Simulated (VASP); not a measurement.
Crystal: CaMg3Si4O12.

```
Ca Mg Si O
1.0
     4.93939   -4.49763    0.00000
     4.93939    4.49763    0.00000
    -1.61887    0.00000    5.06440
Ca Mg Si O
1 3 4 12
Cartesian
  4.1300 -1.8017 2.5322
  4.1300 3.6575 2.5322
  4.9394 -3.6399 0.0000
  4.9394 2.2094 0.0000
  2.0724 0.8219 2.5338
  6.1875 0.8219 2.5306
  7.0077 -0.8444 0.0372
  1.2522 -0.8444 5.0272
  0.5314 0.8133 2.0159
  7.7285 0.8133 3.0485
  8.5617 -0.8289 0.5339
  -0.3018 -0.8289 4.5305
  2.7269 2.1923 3.0908
  5.5330 2.1923 1.9736
  4.7948 -2.2726 4.6761
  3.4651 -2.2726 0.3883
  3.0359 0.1283 1.3380
  5.2240 0.1283 3.7264
  6.0270 -0.2226 1.2264
  2.2329 -0.2226 3.8380
```

The cell comes from a database or a generator and needn't be the stable form of this composition.

Base run:

- Program: VASP 6.6.1
- Functional: PBE
- Potentials or basis: VASP PAW PBE potentials, release 64 (Ca_sv, Mg, Si, O)
- Cutoff: 520 eV
- k mesh: 3 × 3 × 4
- Occupations: fermi-dirac, width 0.02 eV
- Spin: no spin polarisation

Its results: band gap on the k mesh 4.70 eV, direct; pressure -0.1 GPa; largest force 0.185 eV/Å.

Q: The run is repeated on the same cell with these changes: functional from PBE to r2SCAN. What comes out?

A: Band gap on the k mesh 5.39 eV, direct; pressure -5.6 GPa; largest force 0.394 eV/Å.

r2SCAN gives the wider gap, since meta-GGAs in the generalised Kohn-Sham scheme recover part of the derivative discontinuity.

Caveats: the PAW data sets were made with another functional, which shifts forces and pressure a little (some runs).

Cost: of two timed runs behind this (inputs of 20 atoms), the shorter took 6.8 min of wall time and the longer 18 min, on one MPI rank of Intel Xeon Platinum 8259CL (Skylake/Cascade Lake). Launch command: `mpirun -np 1 vasp_std > vasp.out`. The hosts were shared, so the times are rough.
